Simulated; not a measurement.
**Uniaxial strain in Nb2O5**

Cell: an entry of the Crystallography Open Database (COD), ions relaxed with PBE at fixed cell.

```xyz
14
Lattice="6.3650 -2.4400 0.0000 6.3650 2.4400 0.0000 -1.4437 0.0000 5.3693" Properties=species:S:1:pos:R:3 pbc="T T T"
Nb    7.0626    1.2621    4.0157
Nb    3.5019    1.2621    4.0382
Nb    4.2237   -1.2621    1.3536
Nb    7.7844   -1.2621    1.3311
O     4.2226   -0.2746    2.8638
O     6.3418   -0.2746    5.1902
O     7.0637    0.2746    2.5055
O     4.9444    0.2746    0.1791
O     8.8522    0.3526    4.6810
O     1.7123    0.3526    3.3729
O     2.4341   -0.3526    0.6883
O     9.5740   -0.3526    1.9964
O     5.2822    1.9661    4.0270
O     6.0041   -1.9661    1.3423
```

Atoms are numbered from 1 in the order listed; like atoms form one site, named after its first atom.

Computed with an electronic-structure code: DFT, PBE, plane waves and PAW, scalar-relativistic, 420 eV cutoff, Γ-centred 5×5×5 k-points, Fermi–Dirac smearing 0.02 eV.

The cell is stretched along z (the third Cartesian axis of the run's cell), x and y held, and the ions relax again each time. Tension counts as positive.

| strain along z (%) | stress along z (GPa) | stress along x (GPa) | gap on the k-mesh (eV) |
| --- | --- | --- | --- |
| -3 | ? | ? | ? |
| -2 | -8.5 | -7.5 | 2.78 |
| -1 | -6.6 | -6.6 | 2.76 |
| 0 | -4.8 | -5.7 | 2.73 |
| +1 | -3.1 | -4.8 | 2.71 |
| +2 | -1.5 | -3.9 | 2.69 |
| +3 | 0.0 | -3.2 | 2.67 |

Question: Estimate the row at -3 % from the others.

Answer: stress along z (GPa): -10.5; stress along x (GPa): -8.6; gap on the k-mesh (eV): 2.80. Worked: parabolas through the other 6 rows give -10.4 and -8.6 GPa at -3 %. Their slopes at zero strain are 175 GPa (the stiffness along z) and 90 GPa (the coupling of z to x). They hold at this cell, where the calculated pressure is 5.1 GPa. The gap closes by 24 meV per per cent of stretch between the rows next to zero strain; the parabola gives 2.81 eV for the withheld row.

PBE gaps are too small, by a third to a half in many semiconductors; their changes with strain are better.

All values belong to this cell and structure model.

Time and hardware: 7 timed runs behind this (inputs of 14 atoms) took 21 to 29 s of wall time each (median 23 s), on 4 threads of Intel Xeon Platinum 8488C (Sapphire Rapids). Launch command: `dft run input.yaml --threads 4 --pin off --max-ram 8192MiB --backend cpu --events-out ev --progress --plain --runs-dir out`. The hosts were shared with other jobs. The program was a development build.
